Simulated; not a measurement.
A plane-wave DFT run (scalar-relativistic PAW potentials unless the input names others): input and command.

```yaml
crystal:
  lattice:
    - [-3.1900701689, 0.0, 0.0]
    - [0.0, -3.1900701689, 0.0]
    - [0.0, 0.0, 16.6427680287]
  atoms:
    - { symbol: Si, position: [0.0, 0.0, 0.9011704353] }
    - { symbol: Si, position: [0.5, 0.5, 0.6661919749] }
    - { symbol: Si, position: [0.0, 0.0, 0.4312135146] }
    - { symbol: Si, position: [0.5, 0.5, 0.1962350543] }
    - { symbol: Si, position: [0.0, 0.0, 0.116286298] }
    - { symbol: Si, position: [0.5, 0.5, 0.821221679] }
    - { symbol: Si, position: [0.0, 0.0, 0.5862432187] }
    - { symbol: Si, position: [0.5, 0.5, 0.3512647583] }
    - { symbol: Mo, position: [0.5, 0.5, 0.5087283666] }
    - { symbol: Mo, position: [1.0, 1.0, 0.2737499063] }
    - { symbol: Mo, position: [0.5, 0.5, 0.038771446] }
    - { symbol: Mo, position: [1.0, 1.0, 0.743706827] }
basis:
  ecutwfc: 420
kpoints:
  mp_grid: { grid: [15, 15, 3], kspacing: 0.3 }
hamiltonian:
  xc: pbesol
scf:
  occupations: { method: gaussian, width: 0.15 }
  max_iter: 60
output:
  forces: true
  eigenvalues: true
  stress: true
```

```bash
dft run input.yaml --threads 2 --pin off --max-ram 5120MiB --backend cpu --events-out ev --progress --plain --runs-dir out
```

What is wrong with this input?

The program refuses it, because of a mesh typed together with a spacing (kpoints.mp_grid.kspacing: not typed → 0.3). Without that key it is accepted.

Abridged log:
```
Error: invalid value for `kpoints.mp_grid.kspacing`: mutually exclusive with `grid` — set one or the other
```